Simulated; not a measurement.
YbSb: predicting SCF behaviour

The cell (2 atoms) is YbSb as an experimental structure (space group Fm-3m). Source: COD entry 1539153, which need not be the ambient phase.

```
Yb Sb
1.0
     0.00000    3.04000    3.04000
     3.04000    0.00000    3.04000
     3.04000    3.04000    0.00000
Yb Sb
1 1
Cartesian
  3.0400 3.0400 3.0400
  0.0000 0.0000 0.0000
```

Numbers behind element symbols give the atom's place in this list.

Theory: DFT, PBE, PAW, plane waves, scalar-relativistic.

| Item | Value |
| --- | --- |
| Plane-wave cutoff | 420 eV |
| k-point mesh | 9×9×9 (Γ-centred) |
| Occupations | Fermi–Dirac smearing, 0.05 eV |
| Spin | collinear, starting moments Yb1 1.00 μB |

Site moments are integrals over atomic spheres and don't add up to the total.

The starting density is a sum of atomic densities. β is the mixing step of the charge; the magnetisation has a step of its own, which the program sets unless it is named.

Spin–orbit coupling is left out, so orbital moments of the f shell are missing. A semilocal functional without U tends to delocalise d and f electrons. The cell's symmetry can hold the f shell in a filling that isn't the lowest. With one magnetic atom in the cell its copies can only be parallel; orders in a larger cell may lie lower. Only one magnetic start was run, with no search, so the state need not be the lowest.

Default run: converged in 27 iterations, non-magnetic, no gap on the k-mesh. The search for lower states is off, and runs that name a mixer don't switch to direct minimisation.

Q: Change to Fermi–Dirac smearing, width 0.3 eV (limit 60 iterations). Does it converge, and to what?

A: Converged in 25 iterations: free energy shifted by -252 meV/atom, zero-width estimate shifted by -45.9 meV/atom, pressure 4.5 GPa against 3.9.

Q: Change to 1 band beyond the filled ones (limit 60 iterations). Does it converge, and to what?

A: Converged in 26 iterations: the same free energy.

Q: Outcome with 0 bands beyond the filled ones (limit 60 iterations)?

A: Input refused. inconsistent input (scf.n_extra_bands, scf.occupations.method): n_bands = 20 leaves no empty band above the 20 bands per channel that the deck's 39 electrons occupy, and the occupations search for the Fermi level (a smearing at a finite width, or tetrahedra): [...]

Q: Outcome with one k-point (Gamma), no switch to direct minimisation (limit 60 iterations)?

A: Converged in 23 iterations: free energy shifted by +6462 meV/atom, pressure 27.1 GPa against 3.9, moments Yb1 1.20, Sb2 1.72 μB against Yb1 0.00.

Timing: 4 of the runs behind this (inputs of 2 atoms) took 0.68 to 7 s of wall time each, on 2 threads of Intel Xeon 6975P-C (Granite Rapids). Launch command: `dft run input.yaml --threads 2 --pin off --max-ram 5120MiB --backend cpu --events-out ev --progress --plain --runs-dir out`. The hosts were shared, and the program was a development build.
